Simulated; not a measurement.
# AlP: changes ranked by their effect on the gap on the k mesh

```xyz
2
Lattice="0.0000 2.7255 2.7255 2.7255 0.0000 2.7255 2.7255 2.7255 0.0000" Properties=species:S:1:pos:R:3 pbc="T T T"
Al    0.0000    0.0000    0.0000
P     4.0882    4.0882    4.0882
```

Atom numbers follow the list: Al1, P2.

The cell is COD entry 9008831, as deposited and not checked against the literature; nothing was relaxed. It is an old determination, and later ones may differ.

Computed with an electronic-structure code, DFT, PBE, all-electron LAPW, scalar-relativistic.

Settings: a Γ-centred 12×12×12 k mesh, Fermi–Dirac smearing of 0.03 eV, basis error target 0.5 meV/atom, no spin polarisation.

Semilocal functionals give too small gaps.

In this reference run the gap on the k mesh is 1.57 eV. Each change below is made alone, on the same k mesh, with fractional coordinates held unless an atom is moved; x, y and z are the Cartesian axes.

One change shifts the gap on the k mesh by +0.09 eV. Which?
A. equal xy, yz and zx engineering shear strains of -1 %
B. x and y strained by +3 %, z held
C. volume scaled by 1.025
D. atom 2 (P) moved by (0.0566, 0.0566, 0.0000) Å
E. functional lda
F. volume scaled by 1.05

F. The others give: atom 2 (P) moved by (0.0566, 0.0566, 0.0000) Å, -0.23 eV; volume scaled by 1.025, +0.05 eV; x and y strained by +3 %, z held, -0.07 eV; functional lda, -0.13 eV; equal xy, yz and zx engineering shear strains of -1 %, -0.04 eV.

Time and hardware: 7 timed runs behind this (inputs of 2 atoms) took 13 to 82 s of wall time each (median 20 s), on one thread of Arm Neoverse V1 or Arm Neoverse V2 (where recorded). Launch command of the longest: `dft run input.yaml --threads 1 --pin off --max-ram 2048MiB --backend cpu --events-out ev --progress --plain --runs-dir out`. Some hosts were shared, and the program was a development build.
